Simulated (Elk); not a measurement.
# LaAs: the cost of one run

Method: DFT LDA, all-electron APW+lo, scalar-relativistic unless said, in Elk 11.2.3 (patched build).

3 further runs of the same task are left out: 3 set aside as unsound or not needed.

## (1) The system as given

The structure is cubic, space group Fm-3m (No. 225). The conventional cell has a = 6.151 Å, b = 6.151 Å, c = 6.151 Å, α = 90.00°, β = 90.00°, γ = 90.00°. La (site symmetry m-3m) has 6 As at 3.08 Å as nearest neighbours. Around As (site symmetry m-3m) lie 6 La at 3.08 Å.

As a file:

```xyz
2
Lattice="0.0000 3.0755 3.0755 3.0755 0.0000 3.0755 3.0755 3.0755 0.0000" Properties=species:S:1:pos:R:3 pbc="T T T"
La    3.0755    3.0755    3.0755
As    0.0000    0.0000    0.0000
```

Cartesian axes are those of the input's lattice vectors. The structure goes back to a database entry.

## (2) Reference run, ground state, Elk

File elk.in:

```
tasks
  0

xctype
  3

rgkmax
  7.5

gmaxvr
  14.0

lmaxapw
  9

lmaxo
  7

lmaxi
  2

nrmtscf
  1.5

lradstp
  4

nempty
  5

epspot
  1e-06

epsengy
  0.0001

maxscl
  150

swidth
  0.001

sppath
  './'

avec
  0.00000000000 5.81185269629 5.81185269629
  5.81185269629 0.00000000000 5.81185269629
  5.81185269629 5.81185269629 0.00000000000

atoms
  2
  'La.in'
  1
  0.500000000000 0.500000000000 0.500000000000   0.000 0.000 0.000
  'As.in'
  1
  0.000000000000 0.000000000000 0.000000000000   0.000 0.000 0.000

ngridk
  8 8 8
```

The species files are Elk's own, with muffin-tin radii of La 2.8, As 2.4 bohr and local orbitals added for La f.

Run with:

```
OMP_NUM_THREADS=1 elk
```

What time and memory should one allow on 1 thread of Intel Xeon Platinum 8223CL at 3.00GHz (Skylake/Cascade Lake), shared host?

About 12 s, with a peak of 0.08 GiB.
